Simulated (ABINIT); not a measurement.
## TePt in ABINIT: the effect of Hubbard term

TePt:

```
Pt Te
1.0
     1.98157    1.14406    6.66103
    -1.98157    1.14406    6.66103
     0.00000   -2.28812    6.66103
Pt Te
2 2
Direct
  0.12967 0.12967 0.12967
  0.87033 0.87033 0.87033
  0.40200 0.40200 0.40200
  0.59800 0.59800 0.59800
```

Alike in all runs:

```yaml
Program: ABINIT 10.8.3 (patched build)
Task: single point
Functional: PBE
Potentials_or_basis: JTH PAW PBE v2.0
Cutoff: 435 eV
k_mesh: 8 × 8 × 8
Occupations: fermi-dirac, width 0.05 eV
Spin: no spin polarisation
Double_counting_usepawu: 1
Fine-grid_cutoff: 870.764 eV
```

```tsv
Hubbard term	pressure (GPa)	largest force (eV/Å)
Pt d U = 0 eV	6.6	0.64
Pt d U = 2 eV	6.0	0.61
Pt d U = 4 eV	?	?
Pt d U = 6 eV	4.9	0.59
Pt d U = 8 eV	4.4	0.66
```

What does the run with Hubbard term Pt d U = 4 eV give?

Pressure 5.5 GPa; largest force 0.59 eV/Å.

Worked out: A straight line through the other rows of the pressure, of slope -0.275 GPa per eV, gives 5.5 GPa, against the run's 5.5. A parabola through the other rows of the largest force, of slope 0.001 eV/Å per eV there, gives 0.58 eV/Å, against the run's 0.59.

Caveats: U without spin polarisation on a metal has little footing; the U is typed as a test and isn't derived for this compound.

Run times: 5 timed runs behind this (PBE+U single point; inputs of 4 atoms) took 4.1 to 6.4 min of wall time each (median 4.4 min), on one thread of Arm Neoverse V1. Launch command: `abinit run.abi > log 2>&1`. The hosts were shared with other jobs, which can slow a run.
